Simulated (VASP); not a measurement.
# GaP (F-43m) in VASP: a series of runs

The runs below take GaP through single point, with LDA.

Everything below comes from runs of VASP 6.6.1. Logs are shortened: lines on timing, memory, paths and dates and some standing lists are left out, and cuts for length are marked.

## 1. The undisturbed crystal

Symmetry: F-43m, No. 216, cubic system. The conventional cell has a = 5.451 Å, b = 5.451 Å, c = 5.451 Å, α = 90.00°, β = 90.00°, γ = 90.00°. Ga (site symmetry -43m) is surrounded by 4 P at 2.36 Å. P (site symmetry -43m) has 4 Ga at 2.36 Å as nearest neighbours.

## 2. Single point, LDA (grid = ENCUT=400 dk=0.45 cell=3x3x2 ISMEAR=0 SIGMA=0.2 LREAL=Auto EDIFF=1e-06)

INCAR

```
SYSTEM = GaP
  ALGO = Fast
  EDIFF = 1E-6
  ENCUT = 400
  GGA = CA
  ISIF = 2
  ISMEAR = 0
  LASPH = .True.
  LCHARG = .False.
  LREAL = Auto
  LWAVE = .False.
  NBANDS = 174
  NELM = 120
  PREC = Accurate
  SIGMA = 0.2
```

KPOINTS

```
k-points
0
Gamma
  2 2 3
  0 0 0
```

POSCAR

```
GaP
1.0
    0.0000000000      8.1757500000      8.1757500000
    8.1757500000      0.0000000000      8.1757500000
    5.4505000000      5.4505000000      0.0000000000
Ga P
18 18
Direct
    0.0000000000      0.0000000000      0.0000000000
    0.0000000000      0.0000000000      0.5000000000
    0.0000000000      0.3333333333      0.0000000000
    0.0000000000      0.3333333333      0.5000000000
    0.0000000000      0.6666666667      0.0000000000
    0.0000000000      0.6666666667      0.5000000000
    0.3333333333      0.0000000000      0.0000000000
    0.3333333333      0.0000000000      0.5000000000
    0.3333333333      0.3333333333      0.0000000000
    0.3333333333      0.3333333333      0.5000000000
    0.3333333333      0.6666666667      0.0000000000
    0.3333333333      0.6666666667      0.5000000000
    0.6666666667      0.0000000000      0.0000000000
    0.6666666667      0.0000000000      0.5000000000
    0.6666666667      0.3333333333      0.0000000000
    0.6666666667      0.3333333333      0.5000000000
    0.6666666667      0.6666666667      0.0000000000
    0.6666666667      0.6666666667      0.5000000000
    0.2500000000      0.2500000000      0.3750000000
    0.2500000000      0.2500000000      0.8750000000
    0.2500000000      0.5833333333      0.3750000000
    0.2500000000      0.5833333333      0.8750000000
    0.2500000000      0.9166666667      0.3750000000
    0.2500000000      0.9166666667      0.8750000000
    0.5833333333      0.2500000000      0.3750000000
    0.5833333333      0.2500000000      0.8750000000
    0.5833333333      0.5833333333      0.3750000000
    0.5833333333      0.5833333333      0.8750000000
    0.5833333333      0.9166666667      0.3750000000
    0.5833333333      0.9166666667      0.8750000000
    0.9166666667      0.2500000000      0.3750000000
    0.9166666667      0.2500000000      0.8750000000
    0.9166666667      0.5833333333      0.3750000000
    0.9166666667      0.5833333333      0.8750000000
    0.9166666667      0.9166666667      0.3750000000
    0.9166666667      0.9166666667      0.8750000000
```

Potentials or basis: VASP PAW LDA potentials, release 64 (Ga_d, P).

The run is started by

```bash
$ cat potpaw_LDA.64/Ga_d/POTCAR potpaw_LDA.64/P/POTCAR > POTCAR
$ mpirun -np 1 vasp_std > vasp.out
```

OUTCAR:

```text
SYSTEM = GaP
   EDIFF = 1E-6
   ENCUT = 400
   GGA = CA
   ISIF = 2
   ISMEAR = 0
   LASPH = .True.
   LREAL = Auto
   NELM = 120
   PREC = Accurate

 Found      6 irreducible k-points:

 Following reciprocal coordinates:
            Coordinates               Weight
  0.000000  0.000000  0.000000      1.000000
  0.500000  0.000000  0.000000      2.000000
  0.500000  0.500000  0.000000      1.000000
  0.000000  0.000000  0.333333      2.000000
  0.500000  0.000000  0.333333      4.000000
  0.500000  0.500000  0.333333      2.000000
   k-points           NKPTS =      6   k-points in BZ     NKDIM =      6   number of bands    NBANDS=    174
   number of dos      NEDOS =    301   number of ions     NIONS =     36
   total plane-waves  NPLWV = 320000
   dimension x,y,z NGX =    80 NGY =   80 NGZ =   50
   dimension x,y,z NGXF=   160 NGYF=  160 NGZF=  100
   ions per type =              18  18
   NGX,Y,Z   is equivalent  to a cutoff of  11.50, 11.50, 10.78 a.u.
   NGXF,Y,Z  is equivalent  to a cutoff of  23.01, 23.01, 21.57 a.u.
 SYSTEM =  GaP
   PREC   = accura    normal or accurate (medium, high low for compatibility)
   ISTART =      0    job   : 0-new  1-cont  2-samecut
   ICHARG =      2    charge: 1-file 2-atom 10-const
   ISPIN  =      1    spin polarized calculation?
   LNONCOLLINEAR =      F non collinear calculations
   LSORBIT =      F    spin-orbit coupling
   LASPH  =      T    aspherical Exc in radial PAW
   ENCUT  =  400.0 eV  29.40 Ry    5.42 a.u.  18.86 18.86 12.57*2*pi/ulx,y,z
   NELM   =    120;   NELMIN=  2; NELMDL= -5     # of ELM steps
   EDIFF  = 0.1E-05   stopping-criterion for ELM
   LREAL  =      T    real-space projection
   EDIFFG = 0.1E-04   stopping-criterion for IOM
   NSW    =      0    number of steps for IOM
   IBRION =     -1    ionic relax: 0-MD 1-quasi-New 2-CG
   NFREE  =      0    steps in history (QN), initial steepest desc. (CG)
   ISIF   =      2    stress and relaxation
   ISYM   =      2    0-nonsym 1-usesym 2-fastsym
   POTIM  = 0.5000    time-step for ionic-motion
   TEBEG  =    0.0;   TEEND  =   0.0 temperature during run
   PSTRESS=    0.0 pullay stress
   NELECT =     324.0000    total number of electrons
   NUPDOWN=      -1.0000    fix difference up-down
   EMIN   =  10.00;   EMAX   =-10.00  energy-range for DOS
   EFERMI =   0.00;   METHOD = LEGACY
   ISMEAR =     0;   SIGMA  =   0.20  broadening in eV -4-tet -1-fermi 0-gaus
   EFERMI_NEDOS =   21; number of points for ismear=-14 and -15
   IALGO  =     68    algorithm
   IMIX   =      4    mixing-type and parameters
     AMIX     =   0.40;   BMIX     =  1.00
     AMIX_MAG =   1.60;   BMIX_MAG =  1.00
  volume/ion in A,a.u.               =      20.24       136.59
  Fermi-wavevector in a.u.,A,eV,Ry     =   1.249538  2.361284 21.243377  1.561344
  Thomas-Fermi vector in A             =   2.383574
   LORBIT       =      0    0 simple, 1 ext, 2 COOP (PROOUT), +10 PAW based schemes
   GGA     = CA    functional components
   LHFCALC =     F    Hartree Fock is set to
   AEXX    =    0.0000 exact exchange contribution
   IVDW    =     0    specifies the selected vdW correction
   LEPSILON=     F    determine dielectric tensor
   LRPA    =     F    only Hartree local field effects (RPA)
 non-spin polarized calculation
 RMM-DIIS sequential band-by-band and
 Gauss-broadening in eV      SIGMA  =   0.20
  energy-cutoff  :      400.00
  volume of cell :      728.65
 maximum number of plane-waves:     13269
 NGX is ok and might be reduce to    80
   NGX = 37   NGY = 37   NGZ = 25

 number of electron     324.0000079 magnetization

 Free energy of the ion-electron system (eV)
  ---------------------------------------------------
  ext. energy  EPLUGINS =         0.00000000
  ---------------------------------------------------
  free energy    TOTEN  =      -187.65912616 eV

  energy without entropy =     -187.65912610  energy(sigma->0) =     -187.65912613

 E-fermi :   5.2512     XC(G=0): -10.1624

 val. band max:        4.5120940350   @ k =   0.0000   0.0000   0.0000
 cond. band min:       6.0024480085   @ k =   0.5000   0.5000   0.0000
 fundamental gap:      1.4903539735
 Fermi energy:         5.2512296984

 k-point     1 :       0.0000    0.0000    0.0000
  band No.  band energies     occupation
      1     -10.2972      2.00000
      2     -10.2972      2.00000
      3     -10.2972      2.00000
      4     -10.2972      2.00000
      5     -10.2873      2.00000
      6     -10.2873      2.00000
[... 166 lines left out ...]
    173       6.4355      0.00000
    174       6.8080      0.00000

 k-point     2 :       0.5000    0.0000    0.0000
  band No.  band energies     occupation
      1     -10.3105      2.00000
      2     -10.2972      2.00000
      3     -10.2972      2.00000
      4     -10.2963      2.00000
      5     -10.2963      2.00000
      6     -10.2799      2.00000
[... 166 lines left out ...]
    173       7.2018      0.00000
    174       7.3125      0.00000

 k-point     3 :       0.5000    0.5000    0.0000
  band No.  band energies     occupation
      1     -10.3105      2.00000
      2     -10.2972      2.00000
      3     -10.2972      2.00000
      4     -10.2972      2.00000
      5     -10.2972      2.00000
      6     -10.2853      2.00000
[... 166 lines left out ...]
    173       7.1758      0.00000
    174       7.2332      0.00000

 k-point     4 :       0.0000    0.0000    0.3333
  band No.  band energies     occupation
      1     -10.2972      2.00000
      2     -10.2873      2.00000
      3     -10.2873      2.00000
      4     -10.2860      2.00000
      5     -10.2860      2.00000
      6     -10.2860      2.00000
[... 166 lines left out ...]
    173       7.1598      0.00000
    174       7.2640      0.00000

 k-point     5 :       0.5000    0.0000    0.3333
  band No.  band energies     occupation
      1     -10.2972      2.00000
      2     -10.2972      2.00000
      3     -10.2963      2.00000
      4     -10.2853      2.00000
      5     -10.2853      2.00000
      6     -10.2853      2.00000
[... 166 lines left out ...]
    173       7.9110      0.00000
    174       7.9357      0.00000

 k-point     6 :       0.5000    0.5000    0.3333
  band No.  band energies     occupation
      1     -10.2972      2.00000
      2     -10.2963      2.00000
      3     -10.2963      2.00000
      4     -10.2853      2.00000
      5     -10.2853      2.00000
      6     -10.2799      2.00000
[... 166 lines left out ...]
    173       7.9255      0.00000
    174       8.0035      0.00000

------------------------ aborting loop because EDIFF is reached ----------------------------------------

  FORCE on cell =-STRESS in cart. coord.  units (eV):
  Direction    XX          YY          ZZ          XY          YZ          ZX
  --------------------------------------------------------------------------------------
  -------------------------------------------------------------------------------------
  Total      -12.8568635    -12.8568635    -12.8577653      0.0054865     -0.0068133     -0.0068135
  in kB      -28.2698867    -28.2698867    -28.2718696      0.0120638     -0.0149813     -0.0149816
  external PRESSURE =     -28.2705477 kB  Pullay stress =       0.0000000 kB

 VOLUME and BASIS-vectors are now :
 -----------------------------------------------------------------------------
  energy-cutoff  :      400.00
  volume of cell :      728.65
      direct lattice vectors                 reciprocal lattice vectors
     0.000000000  8.175750000  8.175750000    -0.061156469  0.061156469  0.061156469
     8.175750000  0.000000000  8.175750000     0.061156469 -0.061156469  0.061156469
     5.450500000  5.450500000  0.000000000     0.091734703  0.091734703 -0.091734703

 POSITION                                       TOTAL-FORCE (eV/Angst)
 -----------------------------------------------------------------------------------
      0.00000      0.00000      0.00000        -0.000105     -0.000105      0.000231
      2.72525      2.72525      0.00000        -0.000105     -0.000105      0.000231
      2.72525      0.00000      2.72525        -0.000105     -0.000105      0.000231
      5.45050      2.72525      2.72525        -0.000105     -0.000105      0.000231
      5.45050      0.00000      5.45050        -0.000105     -0.000105      0.000231
      8.17575      2.72525      5.45050        -0.000105     -0.000105      0.000231
[... 28 lines left out ...]
      9.53838      9.53838     14.98888         0.000105      0.000105     -0.000231
     12.26363     12.26363     14.98888         0.000105      0.000105     -0.000231
 -----------------------------------------------------------------------------------
    total drift:                               -0.002495     -0.002495     -0.002298

  FREE ENERGIE OF THE ION-ELECTRON SYSTEM (eV)
  ---------------------------------------------------
  free  energy   TOTEN  =      -187.6591261636 eV

  energy  without entropy=     -187.6591260967  energy(sigma->0) =     -187.65912613
```

stdout:

```text
POSCAR found type information on POSCAR GaP
 POSCAR found :  2 types and      36 ions
 scaLAPACK will be used
 LDA part: xc-table for (Slater(with rela. corr.)+CA(PZ))
 , standard interpolation
 -----------------------------------------------------------------------------
|                                                                             |
|           W    W    AA    RRRRR   N    N  II  N    N   GGGG   !!!           |
|           W    W   A  A   R    R  NN   N  II  NN   N  G    G  !!!           |
|           W    W  A    A  R    R  N N  N  II  N N  N  G       !!!           |
|           W WW W  AAAAAA  RRRRR   N  N N  II  N  N N  G  GGG   !            |
|           WW  WW  A    A  R   R   N   NN  II  N   NN  G    G                |
|           W    W  A    A  R    R  N    N  II  N    N   GGGG   !!!           |
|                                                                             |
|     Your reciprocal lattice and k-lattice belong to different lattice       |
|     classes:                                                                |
|                                                                             |
|        The reciprocal lattice is base-centered monoclinic,                  |
|        whereas your k-lattice is body-centered cubic.                       |
|                                                                             |
|     Results are often still useful ...                                      |
|                                                                             |
 -----------------------------------------------------------------------------

 POSCAR, INCAR and KPOINTS ok, starting setup
 FFT: planning ... GRIDC
 FFT: planning ... GRID_SOFT
 FFT: planning ... GRID
 WAVECAR not read
 entering main loop
```

It took 17 min on 1 thread of Intel Xeon Platinum 8488C (Sapphire Rapids), shared host; peak memory 0.68 GiB.

These settings aren't checked as converged: the numbers below hold their error.

Results:

| Property | Result |
| --- | --- |
| Free energy | -187.6591 eV |
| Pressure | -2.8 GPa |
| Band gap on the k mesh | 1.49 eV |

Caveat: an odd mesh through Γ misses points on the zone boundary, where band edges often lie.

## 3. Single point, LDA (grid = ENCUT=400 dk=0.45 cell=3x3x2 ISMEAR=0 SIGMA=0.05 LREAL=Auto EDIFF=0.0001)

Edit INCAR of step 2 so:

```diff
@@ -2,3 +2,3 @@
   ALGO = Fast
-  EDIFF = 1E-6
+  EDIFF = 1E-4
   ENCUT = 400
@@ -14,2 +14,2 @@
   PREC = Accurate
-  SIGMA = 0.2
+  SIGMA = 0.05
```

KPOINTS is that of step 2.

POSCAR is that of step 2.

Potentials or basis: VASP PAW LDA potentials, release 64 (Ga_d, P).

The run is started by

```bash
$ cat potpaw_LDA.64/Ga_d/POTCAR potpaw_LDA.64/P/POTCAR > POTCAR
$ mpirun -np 1 vasp_std > vasp.out
```

OUTCAR:

```text
SYSTEM = GaP
   EDIFF = 1E-4
   ENCUT = 400
   GGA = CA
   ISIF = 2
   ISMEAR = 0
   LASPH = .True.
   LREAL = Auto
   NELM = 120
   PREC = Accurate

 Found      6 irreducible k-points:

 Following reciprocal coordinates:
            Coordinates               Weight
  0.000000  0.000000  0.000000      1.000000
  0.500000  0.000000  0.000000      2.000000
  0.500000  0.500000  0.000000      1.000000
  0.000000  0.000000  0.333333      2.000000
  0.500000  0.000000  0.333333      4.000000
  0.500000  0.500000  0.333333      2.000000
   k-points           NKPTS =      6   k-points in BZ     NKDIM =      6   number of bands    NBANDS=    174
[... 1143 lines left out ...]
  Total      -12.7102335    -12.7102335    -12.7124754      0.0052115     -0.0080148     -0.0080145
  in kB      -27.9474743    -27.9474743    -27.9524038      0.0114592     -0.0176230     -0.0176224
  external PRESSURE =     -27.9491175 kB  Pullay stress =       0.0000000 kB

 VOLUME and BASIS-vectors are now :
 -----------------------------------------------------------------------------
  energy-cutoff  :      400.00
  volume of cell :      728.65
      direct lattice vectors                 reciprocal lattice vectors
     0.000000000  8.175750000  8.175750000    -0.061156469  0.061156469  0.061156469
     8.175750000  0.000000000  8.175750000     0.061156469 -0.061156469  0.061156469
     5.450500000  5.450500000  0.000000000     0.091734703  0.091734703 -0.091734703

 POSITION                                       TOTAL-FORCE (eV/Angst)
 -----------------------------------------------------------------------------------
      0.00000      0.00000      0.00000        -0.000107     -0.000107      0.000267
      2.72525      2.72525      0.00000        -0.000107     -0.000107      0.000267
      2.72525      0.00000      2.72525        -0.000107     -0.000107      0.000267
      5.45050      2.72525      2.72525        -0.000107     -0.000107      0.000267
      5.45050      0.00000      5.45050        -0.000107     -0.000107      0.000267
      8.17575      2.72525      5.45050        -0.000107     -0.000107      0.000267
[... 28 lines left out ...]
      9.53838      9.53838     14.98888         0.000107      0.000107     -0.000267
     12.26363     12.26363     14.98888         0.000107      0.000107     -0.000267
 -----------------------------------------------------------------------------------
    total drift:                               -0.002418     -0.002418     -0.001022

  FREE ENERGIE OF THE ION-ELECTRON SYSTEM (eV)
  ---------------------------------------------------
  free  energy   TOTEN  =      -187.6590404423 eV

  energy  without entropy=     -187.6590404423  energy(sigma->0) =     -187.65904044
```

OSZICAR:

```text
N       E                     dE             d eps       ncg     rms          rms(c)
DAV:   1     0.408635165410E+04    0.40864E+04   -0.11472E+05  2104   0.238E+03
DAV:   2     0.787725439283E+03   -0.32986E+04   -0.32564E+04  2184   0.707E+02
DAV:   3    -0.851148728503E+02   -0.87284E+03   -0.84566E+03  2464   0.235E+02
DAV:   4    -0.187084359506E+03   -0.10197E+03   -0.10095E+03  2488   0.748E+01
DAV:   5    -0.193245407085E+03   -0.61610E+01   -0.61372E+01  3088   0.200E+01    0.187E+01
RMM:   6    -0.188440844857E+03    0.48046E+01   -0.11103E+01  2749   0.913E+00    0.109E+01
RMM:   7    -0.187805752799E+03    0.63509E+00   -0.10745E+01  2684   0.479E+00    0.331E+00
RMM:   8    -0.187641895127E+03    0.16386E+00   -0.11234E+00  2636   0.344E+00    0.135E+00
RMM:   9    -0.187648157089E+03   -0.62620E-02   -0.33703E-01  2828   0.130E+00    0.374E-01
RMM:  10    -0.187655753616E+03   -0.75965E-02   -0.78079E-02  3403   0.642E-01    0.284E-01
RMM:  11    -0.187657613629E+03   -0.18600E-02   -0.23580E-02  2852   0.304E-01    0.149E-01
RMM:  12    -0.187658283380E+03   -0.66975E-03   -0.93179E-03  2793   0.167E-01    0.146E-01
RMM:  13    -0.187658752880E+03   -0.46950E-03   -0.43289E-03  2157   0.102E-01    0.200E-01
RMM:  14    -0.187658885399E+03   -0.13252E-03   -0.21440E-03  1804   0.635E-02    0.727E-02
RMM:  15    -0.187658981732E+03   -0.96332E-04   -0.11252E-03  1631   0.503E-02    0.307E-02
RMM:  16    -0.187659040442E+03   -0.58710E-04   -0.64817E-04  1524   0.327E-02
   1 F= -.18765904E+03 E0= -.18765904E+03  d E =-.571548E-16
```

stdout:

```text
POSCAR found type information on POSCAR GaP
 POSCAR found :  2 types and      36 ions
 scaLAPACK will be used
 LDA part: xc-table for (Slater(with rela. corr.)+CA(PZ))
 , standard interpolation
 -----------------------------------------------------------------------------
|                                                                             |
|           W    W    AA    RRRRR   N    N  II  N    N   GGGG   !!!           |
|           W    W   A  A   R    R  NN   N  II  NN   N  G    G  !!!           |
|           W    W  A    A  R    R  N N  N  II  N N  N  G       !!!           |
|           W WW W  AAAAAA  RRRRR   N  N N  II  N  N N  G  GGG   !            |
|           WW  WW  A    A  R   R   N   NN  II  N   NN  G    G                |
|           W    W  A    A  R    R  N    N  II  N    N   GGGG   !!!           |
|                                                                             |
|     Your reciprocal lattice and k-lattice belong to different lattice       |
|     classes:                                                                |
|                                                                             |
|        The reciprocal lattice is base-centered monoclinic,                  |
|        whereas your k-lattice is body-centered cubic.                       |
|                                                                             |
|     Results are often still useful ...                                      |
|                                                                             |
 -----------------------------------------------------------------------------

 POSCAR, INCAR and KPOINTS ok, starting setup
 FFT: planning ... GRIDC
 FFT: planning ... GRID_SOFT
 FFT: planning ... GRID
 WAVECAR not read
 entering main loop
```

It took 13 min on 1 thread of Intel Xeon Platinum 8488C (Sapphire Rapids), shared host; peak memory 0.69 GiB.

The run converged, but some of its settings lie outside the range that counts as converged, so its numbers aren't taken as properties of the crystal.

Results:

| Item | Value |
| --- | --- |
| Free energy | -187.6590 eV |
| Pressure | -2.8 GPa |
| Band gap on the k mesh | 1.49 eV |

Caveat: an odd mesh through Γ misses points on the zone boundary, where band edges often lie.
